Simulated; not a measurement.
# Energy, volume and coordination in Li3Pb

Computed with DFT PBE, scalar-relativistic, plane waves, PAW. All cells share a 420 eV cutoff and Γ-centred k meshes spaced at most about 0.3 Å⁻¹ (about 0.25 or finer for metals, 2π included). No spin polarisation.

Temperature and zero-point effects are left out. Rows are sorted by volume; energies count from the lowest form computed. Coordination counts all near atoms (those within 1.25 times the shortest distance at each site; a plus sign parts nearer from farther groups; a slash parts the counts of unlike sites). The table shows 5 of 7 forms computed.

```
row                          form    source  atoms        coordination  V (Å³/atom)  gap on mesh (eV)  ΔE (meV/atom)
  1       BiF3 (D0_3) type, Fm-3m       COD      4      Li 8+6, Pb 8+6         18.8                 0              0
  2  Ni3Sn (D0_19) type, P6_3/mmc  invented      8        Li 12, Pb 12         19.5                 0             50
  3                        P4/mmm  invented      4  Li 8+4+2, Pb 8+4+2         19.7                 0             73
  4      Cu3Au (L1_2) type, Pm-3m  invented      4        Li 12, Pb 12         19.8                 0              ?
  5             Li3N type, P6/mmm  invented      4        Li 2/6, Pb 8         29.3                 0            283
```

The cell of row 4:

```xyz
4
Lattice="4.2909 0.0000 0.0000 0.0000 4.2909 0.0000 0.0000 0.0000 4.2909" Properties=species:S:1:pos:R:3 pbc="T T T"
Li    0.0000    2.1454    2.1454
Li    2.1454    0.0000    2.1454
Li    2.1454    2.1454    0.0000
Pb    0.0000    0.0000    0.0000
```

Question: Estimate the missing energy, and say where the row ranks.

Answer: 86 meV/atom, which puts it above row 3 and below row 5. Counting all near atoms, row 4 has Li 12, Pb 12 and the lowest form (row 1) has Li 8+6, Pb 8+6.

The lowest form is a structure that the Crystallography Open Database (COD) lists.

The k mesh leaves some 4 meV/atom of noise in the energy of each metallic cell. These runs have no spin–orbit coupling, which can matter for Pb. Cells relaxed within their symmetry can be saddle points. Some types were kept out of the candidates beforehand, so the set may lack a known form.
